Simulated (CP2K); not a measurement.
# MgSc (Pm-3m) in CP2K: single point with PBEsol

Aim: the single point of MgSc with PBEsol.

Everything below comes from runs of CP2K 2026.2. Logs are shortened: lines on timing, memory, paths and dates and some standing lists are left out, and cuts for length are marked.

**1. The crystal as given**

It takes space group Pm-3m (No. 221, cubic). The conventional cell has a = 3.596 Å, b = 3.596 Å, c = 3.596 Å, α = 90.00°, β = 90.00°, γ = 90.00°. Around Sc (site symmetry m-3m) lie 8 Mg at 3.11 Å. Mg (site symmetry m-3m) has 8 Sc at 3.11 Å as nearest neighbours.

The cell comes from a database or a generator and needn't be the stable form of this composition.

**2. Single point, PBEsol**

mgsc_scf.inp reads:

```
&GLOBAL
  PROJECT mgsc_scf
  RUN_TYPE ENERGY_FORCE
  PRINT_LEVEL LOW
&END GLOBAL
&FORCE_EVAL
  METHOD QS
  STRESS_TENSOR ANALYTICAL
  &DFT
    BASIS_SET_FILE_NAME BASIS_MOLOPT_UZH
    POTENTIAL_FILE_NAME POTENTIAL_UZH
    &MGRID
      CUTOFF 1400
      REL_CUTOFF 60
      NGRIDS 4
    &END MGRID
    &QS
      METHOD GPW
      EPS_DEFAULT 1.0E-10
    &END QS
    &KPOINTS
      SCHEME MONKHORST-PACK 7 7 7
      GAMMA_CENTERED T
      SYMMETRY T
      SYMMETRY_BACKEND SPGLIB
    &END KPOINTS
    &SCF
      SCF_GUESS ATOMIC
      EPS_SCF 1.0E-6
      MAX_SCF 100
      ADDED_MOS 13
      CHOLESKY OFF
      EPS_EIGVAL 1.0E-7
      &DIAGONALIZATION ON
        ALGORITHM STANDARD
      &END DIAGONALIZATION
      &MIXING ON
        METHOD BROYDEN_MIXING
        ALPHA 0.4
        BETA 1.5
        NBUFFER 8
      &END MIXING
      &SMEAR ON
        METHOD GAUSSIAN
        SIGMA [eV] 0.1
      &END SMEAR
    &END SCF
    &XC
      &XC_FUNCTIONAL
        &GGA_X_PBE_SOL
        &END GGA_X_PBE_SOL
        &GGA_C_PBE_SOL
        &END GGA_C_PBE_SOL
      &END XC_FUNCTIONAL
    &END XC
    &PRINT
      &KPOINTS ON
      &END KPOINTS
      &MULLIKEN ON
      &END MULLIKEN
      &MO ON
        ENERGIES T
        OCCUPATION_NUMBERS T
        &EACH
          QS_SCF 0
        &END EACH
        ADD_LAST NUMERIC
      &END MO
      &E_DENSITY_CUBE ON
        STRIDE 2
      &END E_DENSITY_CUBE
      &V_HARTREE_CUBE ON
        STRIDE 2
      &END V_HARTREE_CUBE
      &ELF_CUBE ON
        STRIDE 2
      &END ELF_CUBE
    &END PRINT
  &END DFT
  &SUBSYS
    &CELL
      A 3.5964512400 0.0000000000 0.0000000000
      B 0.0000000000 3.5964512400 0.0000000000
      C 0.0000000000 0.0000000000 3.5964512400
      PERIODIC XYZ
    &END CELL
    &COORD
      Sc  1.7982256200 1.7982256200 1.7982256200
      Mg  0.0000000000 0.0000000000 0.0000000000
    &END COORD
    &KIND Sc
      BASIS_SET TZVP-MOLOPT-PBE-GTH-q11
      POTENTIAL GTH-PBE-q11
    &END KIND
    &KIND Mg
      BASIS_SET TZVP-MOLOPT-PBE-GTH-q10
      POTENTIAL GTH-PBE-q10
    &END KIND
    &PRINT
      &ATOMIC_COORDINATES ON
      &END ATOMIC_COORDINATES
      &CELL ON
      &END CELL
    &END PRINT
  &END SUBSYS
  &PRINT
    &FORCES ON
    &END FORCES
    &STRESS_TENSOR ON
    &END STRESS_TENSOR
  &END PRINT
&END FORCE_EVAL
```

Potentials or basis: POTENTIAL_UZH Sc GTH-PBE-q11, Mg GTH-PBE-q10; TZVP-MOLOPT-PBE-GTH basis.

On the command line:

```
> OMP_NUM_THREADS=1 cp2k.psmp -i mgsc_scf.inp -o mgsc_scf.out
```

mgsc_scf.out:

```text

 CP2K| version string:                                       CP2K version 2026.2
 CP2K| Input file name                                              mgsc_scf.inp

 GLOBAL| Force Environment number                                              1
 GLOBAL| Basis set file name                                    BASIS_MOLOPT_UZH
 GLOBAL| Potential file name                                       POTENTIAL_UZH
 GLOBAL| MM Potential file name                                     MM_POTENTIAL
 GLOBAL| Coordinate file name                                      __STD_INPUT__
 GLOBAL| Method name                                                        CP2K
 GLOBAL| Project name                                                   mgsc_scf
 GLOBAL| Run type                                                   ENERGY_FORCE
 GLOBAL| FFT library                                                       FFTW3
[... 6 lines left out ...]
 GLOBAL| Total number of message passing processes                             1
 GLOBAL| Number of threads for this process                                    1
 GLOBAL| CPU model name                                            AMD EPYC 7571

 CELL| Volume [angstrom^3]:                                            46.518160
 CELL| Vector a [angstrom]:       3.596     0.000     0.000   |a| =     3.596451
 CELL| Vector b [angstrom]:       0.000     3.596     0.000   |b| =     3.596451
 CELL| Vector c [angstrom]:       0.000     0.000     3.596   |c| =     3.596451
 CELL| Angle (b,c), alpha [degree]:                                    90.000000
 CELL| Angle (a,c), beta  [degree]:                                    90.000000
 CELL| Angle (a,b), gamma [degree]:                                    90.000000
 CELL| Numerically orthorhombic:                                             YES
 CELL| Periodicity                                                           XYZ

 CELL_REF| Volume [angstrom^3]:                                        46.518160
 CELL_REF| Vector a [angstrom     3.596     0.000     0.000   |a| =     3.596451
 CELL_REF| Vector b [angstrom     0.000     3.596     0.000   |b| =     3.596451
 CELL_REF| Vector c [angstrom     0.000     0.000     3.596   |c| =     3.596451
 CELL_REF| Angle (b,c), alpha [degree]:                                90.000000
 CELL_REF| Angle (a,c), beta  [degree]:                                90.000000
 CELL_REF| Angle (a,b), gamma [degree]:                                90.000000
 CELL_REF| Numerically orthorhombic:                                         YES
 CELL_REF| Periodicity                                                       XYZ

[... 11 lines left out ...]
                             - Atoms:                                          2
                             - Shell sets:                                     2
                             - Shells:                                        17
                             - Primitive Cartesian functions:                 13
                             - Cartesian basis functions:                     51
                             - Spherical basis functions:                     45

  Maximum angular momentum of- Orbital basis functions:                        3
                             - Local part of the GTH pseudopotential:          2
                             - Non-local part of the GTH pseudopotential:      3

 MODULE QUICKSTEP: ATOMIC COORDINATES IN ANGSTROM
[... 112 lines left out ...]
 MO|      3              -1.291207             -35.135531               2.000000
 MO|      4              -1.291207             -35.135516               2.000000
 MO|      5              -1.291207             -35.135516               2.000000
 MO|      6              -0.806364             -21.942286               2.000000
[... 16 lines left out ...]
 MO|     23               1.208032              32.872215               0.000000
 MO|     24               1.208032              32.872215               0.000000
 MO| Sum:                                                              22.000000
 MO| E(Fermi):            0.235653 a.u.          6.412436 eV
 MO| Band gap:            0.120462 a.u.          3.277948 eV

 MO| EIGENVALUES AND OCCUPATION NUMBERS FOR K POINT 2
 MO|
 MO|  Index      Eigenvalue [a.u.]        Eigenvalue [eV]             Occupation
 MO|      1              -2.512458             -68.367467               2.000000
 MO|      2              -1.589712             -43.258271               2.000000
 MO|      3              -1.291212             -35.135679               2.000000
 MO|      4              -1.291212             -35.135678               2.000000
 MO|      5              -1.291152             -35.134026               2.000000
 MO|      6              -0.806472             -21.945223               2.000000
[... 16 lines left out ...]
 MO|     23               1.091361              29.697446               0.000000
 MO|     24               1.124190              30.590765               0.000000
 MO| Sum:                                                              22.000000
 MO| E(Fermi):            0.235653 a.u.          6.412436 eV
 MO| Band gap:            0.064791 a.u.          1.763041 eV

 MO| EIGENVALUES AND OCCUPATION NUMBERS FOR K POINT 3
 MO|
 MO|  Index      Eigenvalue [a.u.]        Eigenvalue [eV]             Occupation
 MO|      1              -2.512456             -68.367418               2.000000
 MO|      2              -1.589802             -43.260722               2.000000
 MO|      3              -1.291220             -35.135878               2.000000
 MO|      4              -1.291219             -35.135862               2.000000
 MO|      5              -1.291083             -35.132167               2.000000
 MO|      6              -0.806611             -21.948997               2.000000
[... 346 lines left out ...]
 MO|     23               0.889367              24.200911               0.000000
 MO|     24               0.979211              26.645678               0.000000
 MO| Sum:                                                              20.019071
 MO| E(Fermi):            0.235653 a.u.          6.412436 eV

 [... the levels of further k-points ...]

 The electron density is written in Cube    file format to the file:

 mgsc_scf-ELECTRON_DENSITY-1_0.cube

 !-----------------------------------------------------------------------------!
                     Mulliken Population Analysis

 #  Atom  Element  Kind  Atomic population                           Net charge
       1     Sc       1         11.645701                             -0.645701
       2     Mg       2          9.354299                              0.645701
 # Total charge                             21.000000                  0.000000

 !-----------------------------------------------------------------------------!

               ----- ELF is computed on the real space grid -----

 ELF is written in Cube    file format to the file:

 mgsc_scf-ELF_S1-1_0.cube

 ENERGY| Total FORCE_EVAL ( QS ) energy [hartree]           -109.728233347846569

 FORCES| Atomic forces [hartree/bohr]
 FORCES|   Atom     x               y               z               |f|
 FORCES|      1 -8.82731013E-12 -9.11535088E-12 -9.31762912E-12   1.57425931E-11
 FORCES|      2  1.15192734E-08  1.10357557E-08  1.14814820E-08   1.96546684E-08
 FORCES| Sum     1.15104461E-08  1.10266403E-08  1.14721644E-08
 FORCES| Total atomic force                                       1.96389338E-08

 STRESS| Analytical stress tensor [bar]
 STRESS|                        x                   y                   z
 STRESS|      x       -6.73918673677E+03   2.58768746341E-03   2.58767286996E-03
 STRESS|      y        2.58768746341E-03  -6.73918673690E+03   2.58761573274E-03
 STRESS|      z        2.58767286996E-03   2.58761573274E-03  -6.73918673679E+03
 STRESS| 1/3 Trace                                            -6.73918673682E+03
 STRESS| Determinant                                          -3.06071203590E+11

 STRESS| Eigenvectors and eigenvalues of the analytical stress tensor [bar]
 STRESS|                        1                   2                   3
 STRESS| Eigenvalues  -6.73918932452E+03  -6.73918932444E+03  -6.73918156150E+03
 STRESS|      x          -0.679323604953     -0.452965160292      0.577357777565
 STRESS|      y           0.731950642709     -0.361833400387      0.577342919764
 STRESS|      z          -0.052608900298      0.814800069911      0.577350110144
```

Run time: 2.2 min. Hardware: 1 thread of AMD EPYC, shared host; peak memory 0.58 GiB.

Results:

```yaml
Free_energy: -2985.8571 eV
Pressure: -0.7 GPa
Band_gap_on_the_k_mesh: none (metal or under the smearing width)
Mulliken_charges: Sc -0.65; Mg +0.65 e
```

Levels at points of the mesh, in eV from the Fermi level:
| k point | band 8 | band 9 | band 10 | band 11 | band 12 | band 13 | band 14 | band 15 |
| --- | --- | --- | --- | --- | --- | --- | --- | --- |
| (0.00, 0.00, 0.00) | -28.29 | -6.09 | -0.09 | -0.09 | 2.36 | 2.36 | 2.36 | 5.20 |

Caveat: Mulliken charges move with the basis; the potentials were made for another functional, which shifts forces and pressure; the basis of atomic orbitals isn't converged, which shifts pressures, moduli and gaps.
